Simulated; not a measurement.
HfPbO3:

```
CELL_PARAMETERS angstrom
4.15548 0.00000 0.00000
0.00000 4.15548 0.00000
0.00000 0.00000 4.15548
ATOMIC_POSITIONS crystal
Pb 0.00000 0.00000 0.00000
Hf 0.50000 0.50000 0.50000
O 0.50000 0.50000 0.00000
O 0.50000 0.00000 0.50000
O 0.00000 0.50000 0.50000
```

The cell comes from a database or a generator and needn't be the stable form of this composition.

- Program: an electronic-structure code
- Task: relaxation of cell and atoms
- Functional: r2SCAN
- Potentials or basis: built-in PAW
- Cutoff: 500 eV (not typed: the program's choice for these potentials)
- k mesh: 7 × 7 × 7
- Occupations: fermi-dirac, width 0.05 eV
- Spin: no spin polarisation

At the start: volume 14.35 Å³/atom.

How do energy, volume and symmetry change on relaxing?

It ends after 4 steps and the volume is 14.11 Å³/atom (-1.7 %); space group Pm-3m (No. 221, to 0.05 Å).

The path:
```tsv
step	energy change (eV)	largest force (eV/Å)	volume (Å³)
1	0.0000	0.0000	71.76
2	-0.0090	0.0000	69.96
3	-0.0116	0.0000	70.56
4	-0.0112	0.0000	70.56
```

Final structure:
```yaml
crystal:
  lattice:
    - [4.13232, 0.00000, 0.00000]
    - [0.00000, 4.13232, 0.00000]
    - [0.00000, 0.00000, 4.13232]
  atoms:
    - { symbol: Pb, position: [0.00000, 0.00000, 0.00000] }
    - { symbol: Hf, position: [0.50000, 0.50000, 0.50000] }
    - { symbol: O, position: [0.50000, 0.50000, 0.00000] }
    - { symbol: O, position: [0.50000, 0.00000, 0.50000] }
    - { symbol: O, position: [0.00000, 0.50000, 0.50000] }
```

Caveat: the plane-wave basis is chosen anew once the cell has moved, so the energies of steps on either side of that aren't comparable; the PAW data sets come from PBE, with cores solved anew for the run's functional, which leaves a small shift of forces and pressure.

Run time: the r2SCAN cell relaxation behind this (5 atoms in its input) took 13 s on 2 threads of AMD EPYC 7R43 (Zen 3), with a peak memory of 0.62 GiB. Launch command: `dft run input.yaml --threads 2 --pin off --max-ram 5632MiB --backend cpu --events-out ev --progress --plain --runs-dir out`. The host was shared, and the program was a development build.
